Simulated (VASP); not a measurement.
Set up this calculation in VASP 6.6.1, as the native input.

```
Task                   : single point
Functional             : LDA
Potentials or basis    : VASP PAW LDA potentials, release 64 (Ba_sv, O)
Cutoff                 : 520 eV
k mesh                 : 9 × 9 × 6
Occupations            : gaussian, width 0.05 eV
Spin                   : no spin polarisation
Dipole correction      : no
Further INCAR settings : ALGO = Fast; EDIFF = 1e-07; NBANDS = 24
```

The structure of BaO lies in POSCAR:

```
BaO
1.0
    4.3611560494      0.0000000000      0.0000000000
   -2.1805780247      3.7768719287      0.0000000000
    0.0000000000      0.0000000000      6.6055760000
Ba O
2 2
Direct
    0.6666666667      0.3333333333      0.4899690000
    0.3333333333      0.6666666667      0.9899690000
    0.6666666667      0.3333333333      0.8850310000
    0.3333333333      0.6666666667      0.3850310000
```

The cell comes from a database or a generator and needn't be the stable form of this composition.

One way to write it, as run:

INCAR

```
  PREC = Accurate
  ENCUT = 520
  EDIFF = 1E-7
  ISMEAR = 0
  SIGMA = 0.05
  LREAL = False
  LASPH = True
  NELM = 100
  ALGO = Fast
  ISIF = 2
  LWAVE = False
  LCHARG = False
  GGA = CA
  NBANDS = 24
```

KPOINTS

```
Automatic mesh
0
Gamma
  9 9 6
```

Potentials or basis: VASP PAW LDA potentials, release 64 (Ba_sv, O).

Launch:

```sh
$ cat potpaw_LDA.64/Ba_sv/POTCAR potpaw_LDA.64/O/POTCAR > POTCAR
$ mpirun -np 1 vasp_std > vasp.out
```

Results of the run:

| Item | Value |
| --- | --- |
| Pressure | -3.9 GPa |
| Largest force | 0.015 eV/Å |
| Band gap on the k mesh | 1.90 eV, indirect (least direct gap 2.32 eV) |

Caveat: spin-orbit coupling is left out, which moves the levels of the heavy elements; an odd mesh through Γ misses points on the zone boundary, where band edges often lie.

Wall time 2.2 min on 1 thread of Intel(R) Xeon(R) Platinum 8488C (Sapphire Rapids), with other jobs on the host, peak memory 0.25 GiB.
